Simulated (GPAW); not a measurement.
# Au (P6_3/mmc) in GPAW: further runs

One crystal, Au, is run at these levels: PBE, LDA; tasks: single point, relaxation of cell and atoms.

Everything below comes from runs of GPAW 26.7.0. Logs are shortened: lines on timing, memory, paths and dates and some standing lists are left out, and cuts for length are marked. The log counts tension as positive stress, the text compression.

**1. Starting point**

It takes space group P6_3/mmc (No. 194, hexagonal). Conventional cell: a = 2.900 Å, b = 2.900 Å, c = 4.880 Å, α = 90.00°, β = 90.00°, γ = 120.00°. Around Au (site symmetry -6m2) lie 12 Au at 2.90 to 2.96 Å.

This isn't the form of Au at room conditions, which is fcc.

**2. Single point, PBE**

Input file run.py:

```python
from ase.dft.bandgap import bandgap
from ase.io import read, write
from ase.units import GPa
from gpaw import GPAW, PW

atoms = read('POSCAR')

calc = GPAW(mode=PW(400),
            xc='PBE',
            kpts={'size': (9, 9, 5), 'gamma': True},
            occupations={'name': 'fermi-dirac', 'width': 0.05},
            nbands=23,
            maxiter=120,
            txt='gpaw.txt')
atoms.calc = calc
energy = atoms.get_potential_energy()
forces = atoms.get_forces()
stress = atoms.get_stress()
calc.write('gs.gpw')
write('result.traj', atoms)
print(f'Energy: {energy:.6f} eV')
print('Forces (eV/A):')
print(forces.round(4))
print('Stress (GPa):', (stress / GPa).round(3))
print('Fermi level:', round(calc.get_fermi_level(), 4), 'eV')
print(f'Gap: {bandgap(calc)[0]:.4f} eV, direct: {bandgap(calc, direct=True)[0]:.4f} eV')
```

Input file POSCAR:

```
Au
1.0
    2.9000000000      0.0000000000      0.0000000000
   -1.4500000000      2.5114736710      0.0000000000
    0.0000000000      0.0000000000      4.8800000000
Au
2
Direct
    0.6666666667      0.3333333333      0.2500000000
    0.3333333333      0.6666666667      0.7500000000
```

Potentials or basis: GPAW PAW data sets (gpaw-data 1.2.1), pw.

The run is started by

```console
$ OMP_NUM_THREADS=1 python run.py
```

gpaw.txt:

```text
__  _  _
 | _ |_)|_||  |
 |__||  | ||/\| - 26.7.0

Input parameters:
  mode=PW(ecut=400.0),
  kpts=MonkhorstPack(size=(9, 9, 5), gamma=True),
  maxiter=120,
  nbands=23,
  occupations=Occupations(name='fermi-dirac', width=0.05),
  xc=XC(name='PBE')

Diagonalizing LCAO Hamiltonian
Converting LCAO to pw mode

        Au

          Au

Atoms  # Å, Bohr magnetons
|   | symbol |         x |        y |        z |    initial magnetic moments |
|---|--------|-----------|----------|----------|-----------------------------|
| 0 |     Au |  1.450000 | 0.837158 | 1.220000 | ( 0.0000,  0.0000,  0.0000) |
| 1 |     Au | -0.000000 | 1.674316 | 3.660000 | ( 0.0000,  0.0000,  0.0000) |

Unit cell  # Å
| periodic |         x |        y |        z |  lengths |     angles |
|----------|-----------|----------|----------|----------|------------|
|      yes |  2.900000 | 0.000000 | 0.000000 | 2.900000 |  90.000000 |
|      yes | -1.450000 | 2.511474 | 0.000000 | 2.900000 |  90.000000 |
|      yes |  0.000000 | 0.000000 | 4.880000 | 4.880000 | 120.000000 |

Number of symmetries: 12
Symmetry operations  # r_c * U_cc + t_c -> r_c
|    | kind |            matrix            |
|----|------|------------------------------|
|  0 |  σ   |  1, 1, 0,  0,-1, 0,  0, 0, 1 |
|  1 |  S6  |  1, 1, 0, -1, 0, 0,  0, 0,-1 |
|  2 |  E   |  1, 0, 0,  0, 1, 0,  0, 0, 1 |
|  3 |  C2  |  1, 0, 0, -1,-1, 0,  0, 0,-1 |
|  4 |  C2  |  0, 1, 0,  1, 0, 0,  0, 0,-1 |
|  5 |  C3  |  0, 1, 0, -1,-1, 0,  0, 0, 1 |
|  6 |  S6  |  0,-1, 0,  1, 1, 0,  0, 0,-1 |
|  7 |  σ   |  0,-1, 0, -1, 0, 0,  0, 0, 1 |
|  8 |  σ   | -1, 0, 0,  1, 1, 0,  0, 0, 1 |
|  9 |  i   | -1, 0, 0,  0,-1, 0,  0, 0,-1 |
| 10 |  C3  | -1,-1, 0,  1, 0, 0,  0, 0, 1 |
| 11 |  C2  | -1,-1, 0,  0, 1, 0,  0, 0,-1 |

BZ-sampling:
  Number of BZ points: 405
  Number of IBZ points: 50

  Monkhorst-Pack size: [9, 9, 5]
  Monkhorst-Pack shift: [0, 0, 0]

K-points  # in reciprocal-cell coordinates
|     |                                coordinates |     weight |
|-----|--------------------------------------------|------------|
|   0 | (  0.00000000,   0.00000000,   0.00000000) | 0.00246914 |
|   1 | (  0.00000000,   0.00000000,   0.20000000) | 0.00493827 |
|   2 | (  0.00000000,   0.00000000,   0.40000000) | 0.00493827 |
|   3 | (  0.11111111,   0.00000000,  -0.40000000) | 0.01481481 |
|   4 | (  0.11111111,   0.00000000,  -0.20000000) | 0.01481481 |
|   5 | (  0.11111111,   0.00000000,   0.00000000) | 0.01481481 |
|   6 | (  0.11111111,   0.00000000,   0.20000000) | 0.01481481 |
|   7 | (  0.11111111,   0.00000000,   0.40000000) | 0.01481481 |
|   8 | (  0.22222222,  -0.11111111,   0.00000000) | 0.01481481 |
|   9 | (  0.22222222,  -0.11111111,   0.20000000) | 0.02962963 |
| ... |                                            |            |
|  49 | (  0.44444444,   0.44444444,   0.40000000) | 0.02962963 |

Plane wave coefficients: 658
Cutoff: 400.0 eV

Spin-components: 1 (collinear spins)
Bands:           23
Projectors:      12
Spin-degeneracy: 2
Datatype:        complex128

Parallelization:
  kpt:    1
  domain: 1
  band:   1

Density:
  Valence electrons: 22.0
  Components: 1
  Grid points: [14 14 24]
  Charge: 0.0  # |e|

Potential:
  Grid points: [14 14 24]

species:
  Au:
    name:    Gold
    Z:       79.0
    valence: 11
    core:    68
    charge:  0.0  # [|e|]
    compensation charges:
      type: gauss
      rc: 0.42  # [Å]
      lmax: 2
    cutoffs:
      filter: 2.33  # [Å]
      core: 2.81  # [Å]
    projectors
    | kind |    occ | energy [eV] | rcut [Å] |
    |------|--------|-------------|----------|
    |   6s |  1.000 |      -5.728 |    1.323 |
    |   6p |  0.000 |      -0.775 |    1.323 |
    |   5d | 10.000 |      -6.891 |    1.323 |
    |    s |        |      21.484 |    1.323 |
    |    p |        |      26.436 |    1.323 |
    |    d |        |      20.321 |    1.323 |

    Using partial waves for Au as LCAO basis

Reference energy: -1033196.542219  # eV

eigensolver:
  PPCG
  Converge bands: occupied
  niter=2

density mixing:
  MSR1-Mixer
  Pratt-step length: 0.05
  Maximum mixing coefficient: 0.75
  Old densities: 10
  SVD Regularization: 0.005
  Good broyden scale: 1.0
  Trust region scale: 1.0
  Backstep threshold: 4.0
  History deletion threshold: 6.0
  Fourier metric: weight=20.0, sigma=0.015

occupation numbers:
  Fermi-Dirac:
    width: 0.0500  # eV

poisson solver:
  ecut: 3200.0  # eV

xc functional:
  name: PBE with 2 nearest neighbor stencil

convergence criteria:
- Maximum [total energy] change in last 3 cyles: 0.0005 eV / valence electron
- Maximum integral of absolute [dens]ity change: 0.0001 electrons / valence electron
- Maximum integral of absolute [eigenst]ate change: 4e-08 eV^2 / valence electron
maximum number of iterations: 120

SCF iterations
|iter     | |      energy | eigst |  dens |
|---------|-|-------------|-------|-------|
|iter:   1| |   -6.841856 | -0.42 |       |
|iter:   2| |   -6.726007 | -2.74 | -1.10 |
|iter:   3| |   -6.290925 | -2.13 | -1.14 |
|iter:   4| |   -6.287138 | -4.47 | -2.04 |
|iter:   5| |   -6.285994c| -4.39 | -2.34 |
|iter:   6| |   -6.285991c| -6.38 | -3.82 |
|iter:   7| |   -6.285990c| -7.38 | -4.11c|
|iter:   8| |   -6.285990c| -8.33c| -5.21c|

Converged in 8 steps
Energy contributions relative to reference atoms: (reference = -1033196.542219)

Energy contributions:
  Kinetic:         -14.889902
  Coulomb:          11.864280
  Zero:              0.187679
  External:          0.000000
  Xc:               -3.447398
  Entropy:          -0.001299
  Spinorbit:         0.000000
  ----------------------------
  Free energy:      -6.286640
  Extrapolated:     -6.285990

dipole moment: (-0.000008, -0.000014, -0.000027)  # |e|*Ang

Fermi level: 9.233
Eigenvalues  # (at kpt = [0.000, 0.000, 0.000])
| band index |      eig [eV] | occ [0-2] |
|------------|---------------|-----------|
|          0 |        -0.150 |     2.000 |
|        ... |               |           |
|          4 |         4.880 |     2.000 |
|          5 |         5.167 |     2.000 |
|          6 |         5.167 |     2.000 |
|          7 |         5.823 |     2.000 |
|          8 |         5.823 |     2.000 |
|          9 |         7.086 |     2.000 |
[... 8 lines left out ...]
|         18 |        30.790 |     0.000 |
|         19 |        30.790 |     0.000 |
|        ... |               |           |
|         22 |        32.047 |     0.000 |

No gap
No difference between direct/indirect transitions

Forces  # eV/Ang
|       x |        y |        z |
|---------|----------|----------|
| 0.00000 |  0.00000 | -0.00058 |  # Au   0
| 0.00000 | -0.00000 |  0.00058 |  # Au   1

Stress tensor  # eV/Ang^3
|         x |         y |         z |
|-----------|-----------|-----------|
| -0.022942 |  0.000000 |  0.000000 |
|  0.000000 | -0.022942 |  0.000000 |
|  0.000000 |  0.000000 | -0.014421 |

# Writing to gs.gpw (mode='')
```

Run time: 13 s. Hardware: 1 thread of Arm Neoverse V1, shared host; peak memory 0.13 GiB.

The run converged, but some of its settings lie outside the range that counts as converged, so its numbers aren't taken as properties of the crystal.

What came out:

* Free energy: -6.2866 eV
* Pressure: 3.2 GPa
* Band gap on the k mesh: none (metal or under the smearing width)

Caveat: with this Au data set, volumes or pressures lay over 1.5 % or 2 GPa off other programs in two to four cells of ten; the cutoff is short for stress and forces, so pressures can be off by a GPa or more.

**3. Single point, PBE**

Input file run.py:

```python
from ase import Atoms
from ase.dft.bandgap import bandgap
from ase.io import write
from ase.units import GPa
from gpaw import GPAW, PW

atoms = Atoms(['Au', 'Au'],
              cell=[[2.9, 0.0, 0.0],
                    [-1.45, 2.511473671, 0.0],
                    [0.0, 0.0, 4.88]],
              scaled_positions=[[0.6666666667, 0.3333333333, 0.25],
                                [0.3333333333, 0.6666666667, 0.75]],
              pbc=True)

calc = GPAW(mode=PW(600),
            xc='PBE',
            kpts={'size': (11, 11, 6), 'gamma': True},
            occupations={'name': 'methfessel-paxton', 'order': 0, 'width': 0.1},
            nbands=23,
            convergence={'density': 1e-05, 'energy': 1e-05},
            maxiter=150,
            txt='gpaw.txt')
atoms.calc = calc
energy = atoms.get_potential_energy()
forces = atoms.get_forces()
stress = atoms.get_stress()
calc.write('gs.gpw')
write('result.traj', atoms)
print(f'Energy: {energy:.6f} eV')
print('Forces (eV/A):')
print(forces.round(4))
print('Stress (GPa):', (stress / GPa).round(3))
print('Fermi level:', round(calc.get_fermi_level(), 4), 'eV')
print(f'Gap: {bandgap(calc)[0]:.4f} eV, direct: {bandgap(calc, direct=True)[0]:.4f} eV')
```

Potentials or basis: GPAW PAW data sets (gpaw-data 1.2.1), pw.

The run is started by

```console
$ OMP_NUM_THREADS=1 python run.py
```

gpaw.txt:

```text
__  _  _
 | _ |_)|_||  |
 |__||  | ||/\| - 26.7.0

Input parameters:
  mode=PW(ecut=600.0),
  convergence={'density': 1e-05, 'energy': 1e-05},
  kpts=MonkhorstPack(size=(11, 11, 6), gamma=True),
  maxiter=150,
  nbands=23,
  occupations=Occupations(name='methfessel-paxton', order=0, width=0.1),
  xc=XC(name='PBE')

Diagonalizing LCAO Hamiltonian
Converting LCAO to pw mode

        Au

          Au

Atoms  # Å, Bohr magnetons
|   | symbol |         x |        y |        z |    initial magnetic moments |
|---|--------|-----------|----------|----------|-----------------------------|
| 0 |     Au |  1.450000 | 0.837158 | 1.220000 | ( 0.0000,  0.0000,  0.0000) |
| 1 |     Au | -0.000000 | 1.674316 | 3.660000 | ( 0.0000,  0.0000,  0.0000) |

Unit cell  # Å
| periodic |         x |        y |        z |  lengths |     angles |
|----------|-----------|----------|----------|----------|------------|
|      yes |  2.900000 | 0.000000 | 0.000000 | 2.900000 |  90.000000 |
|      yes | -1.450000 | 2.511474 | 0.000000 | 2.900000 |  90.000000 |
[... 140 lines left out ...]
Energy contributions relative to reference atoms: (reference = -1033196.542219)

Energy contributions:
  Kinetic:         -16.074080
  Coulomb:          12.887905
  Zero:              0.281821
  External:          0.000000
  Xc:               -3.395834
  Entropy:          -0.006199
  Spinorbit:         0.000000
  ----------------------------
  Free energy:      -6.306388
  Extrapolated:     -6.303288

dipole moment: (-0.000008, -0.000014, -0.000027)  # |e|*Ang

Fermi level: 9.237
Eigenvalues  # (at kpt = [0.000, 0.000, 0.000])
| band index |      eig [eV] | occ [0-2] |
|------------|---------------|-----------|
|          0 |        -0.150 |     2.000 |
|        ... |               |           |
|          4 |         4.878 |     2.000 |
|          5 |         5.165 |     2.000 |
|          6 |         5.165 |     2.000 |
|          7 |         5.822 |     2.000 |
|          8 |         5.822 |     2.000 |
|          9 |         7.085 |     2.000 |
[... 8 lines left out ...]
|         18 |        30.790 |     0.000 |
|         19 |        30.790 |     0.000 |
|        ... |               |           |
|         22 |        32.048 |     0.000 |

No gap
No difference between direct/indirect transitions

Forces  # eV/Ang
|        x |       y |        z |
|----------|---------|----------|
| -0.00000 | 0.00000 | -0.00040 |  # Au   0
|  0.00000 | 0.00000 |  0.00040 |  # Au   1

Stress tensor  # eV/Ang^3
|         x |         y |         z |
|-----------|-----------|-----------|
| -0.026319 |  0.000000 |  0.000000 |
|  0.000000 | -0.026319 |  0.000000 |
|  0.000000 |  0.000000 | -0.018792 |

# Writing to gs.gpw (mode='')
```

stdout:

```text
Energy: -6.303288 eV
Forces (eV/A):
[[-0.      0.     -0.0004]
 [ 0.      0.      0.0004]]
Stress (GPa): [-4.217 -4.217 -3.011  0.     0.     0.   ]
Fermi level: 9.2366 eV
Gap: 0.0000 eV, direct: 0.0000 eV
```

It took 30 s on 1 thread of Arm Neoverse V2, shared host; peak memory 0.2 GiB.

Results:

```yaml
Free_energy: -6.3064 eV
Pressure: 3.8 GPa
Band_gap_on_the_k_mesh: none (metal or under the smearing width)
```

Stress tensor (GPa, compression positive):
```
4.22 0.00 0.00
0.00 4.22 0.00
0.00 0.00 3.01
```

Caveat: with this Au data set, volumes or pressures lay over 1.5 % or 2 GPa off other programs in two to four cells of ten.

**4. Relaxation of cell and atoms, LDA**

Input file run.py:

```python
from ase.filters import FrechetCellFilter
from ase.io import read, write
from ase.optimize import BFGS
from gpaw import GPAW, PW

atoms = read('Au.xyz')

calc = GPAW(mode=PW(600),
            xc='LDA',
            kpts={'size': (11, 11, 6), 'gamma': True},
            occupations={'name': 'methfessel-paxton', 'width': 0.2, 'order': 1},
            nbands=23,
            convergence={'density': 1e-05, 'forces': 0.0001},
            maxiter=150,
            txt='gpaw.txt')
atoms.calc = calc
opt = BFGS(FrechetCellFilter(atoms), trajectory='relax.traj', logfile='-')
done = opt.run(fmax=0.02, steps=60)
calc.write('gs.gpw')
write('result.traj', atoms)
print('Converged:', done)
print('Cell:', atoms.cell.cellpar().round(4))
print('Volume:', round(atoms.get_volume(), 4))
print(atoms.get_scaled_positions().round(5))
```

Input file Au.xyz:

```xyz
2
Lattice="2.9000000000 0.0000000000 0.0000000000 -1.4500000000 2.5114736710 0.0000000000 0.0000000000 0.0000000000 4.8800000000" Properties=species:S:1:pos:R:3 pbc="T T T"
Au     1.4500000001      0.8371578902      1.2200000000
Au    -0.0000000001      1.6743157808      3.6600000000
```

Potentials or basis: the program's PAW data sets (release 1.2.1) made for this functional, pw.

The run is started by

```console
$ OMP_NUM_THREADS=1 python run.py
```

Wall time 3.2 min (1 thread of Arm Neoverse V2, shared host); peak memory 0.32 GiB.

Results (log left out):

- Free energy: -8.7240 eV
- Relaxed volume: 16.91 Å³/atom
- Relaxed cell: a = 2.863 Å, b = 2.863 Å, c = 4.762 Å, α = 90.00°, β = 90.00°, γ = 120.00°
- Space group after relaxing (to 0.05 Å): P6_3/mmc (No. 194)
- Energy gained by relaxing: 23.7 meV/atom
- Ionic steps: 7
- Pressure after relaxing: -0.1 GPa
- Band gap on the k mesh: none (metal or under the smearing width)

The path:
```
step  energy change (eV)  largest force (eV/Å)  pressure (GPa)  volume (Å³)
   1              0.0000                0.0000           -8.15        35.54
   2             -0.0285                0.0000           -5.28        34.86
   3             -0.0461                0.0000            0.62        33.70
   4             -0.0465                0.0000            0.00        33.80
   5             -0.0467                0.0000           -0.14        33.83
   6             -0.0473                0.0000           -0.28        33.84
   7             -0.0474                0.0000           -0.13        33.81
```

Final structure:
```
CELL_PARAMETERS angstrom
2.86323 0.00000 0.00000
-1.43162 2.47963 0.00000
0.00000 0.00000 4.76223
ATOMIC_POSITIONS crystal
Au 0.66667 0.33333 0.25000
Au 0.33333 0.66667 0.75000
```

Levels at points of the mesh, in eV from the Fermi level:
| k point | band 7 | band 8 | band 9 | band 10 | band 11 | band 12 | band 13 | band 14 | band 15 | band 16 |
| --- | --- | --- | --- | --- | --- | --- | --- | --- | --- | --- |
| (0.00, 0.00, 0.00) | -4.26 | -3.61 | -3.61 | -2.16 | -2.16 | -1.17 | 2.85 | 15.84 | 17.35 | 18.35 |
| (0.00, 0.00, 0.50) | -4.64 | -4.64 | -2.63 | -2.63 | -2.63 | -2.63 | 11.06 | 11.06 | 16.22 | 16.22 |

Caveat: with this Au data set, volumes or pressures lay over 1.5 % or 2 GPa off other programs in two to four cells of ten; the real-space grid changes only in steps as the cell moves; this smearing can pin the Fermi level at a band edge. The run has no spin-orbit coupling, so splittings on Au are missing.
